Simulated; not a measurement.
NbAl3:

```xyz
4
Lattice="-1.9170 1.9170 4.2925 1.9170 -1.9170 4.2925 1.9170 1.9170 -4.2925" Properties=species:S:1:pos:R:3 pbc="T T T"
Nb    0.0000    0.0000    0.0000
Al    1.9170    0.0000    2.1462
Al    0.0000    1.9170    2.1462
Al    0.0000    0.0000    4.2925
```

The cell comes from a database or a generator and needn't be the stable form of this composition.

Base run:

* Program: an electronic-structure code
* Functional: LDA
* Potentials or basis: all-electron LAPW, scalar-relativistic
* Cutoff: 190 eV
* Density cutoff: 758 eV
* Basis error allowed: 0.002 eV/atom
* k mesh: 10 × 10 × 10
* Occupations: fermi-dirac, width 0.05 eV
* Spin: no spin polarisation

Its results: pressure -4.0 GPa.

Question: The run is repeated on the same cell with these changes: functional from LDA to PBEsol; k mesh from 10 × 10 × 10 to 8 × 8 × 8. What comes out?

Answer: Pressure -1.0 GPa.

Several settings changed at once, so the effect can't be laid on one alone.

Caveats: the k mesh is thin for a metal, which can move the energy by tens of meV per atom (some runs).

Not every run made on this cell is shown here.

Wall time of the runs with 4 atoms in the input: PBEsol band structure, 15 s on 2 threads of Arm Neoverse V2; LDA band structure, 26 s on 2 threads of Arm Neoverse V1. The times give a sense of scale, and aren't a controlled comparison. The hosts were shared, and the program was a development build.
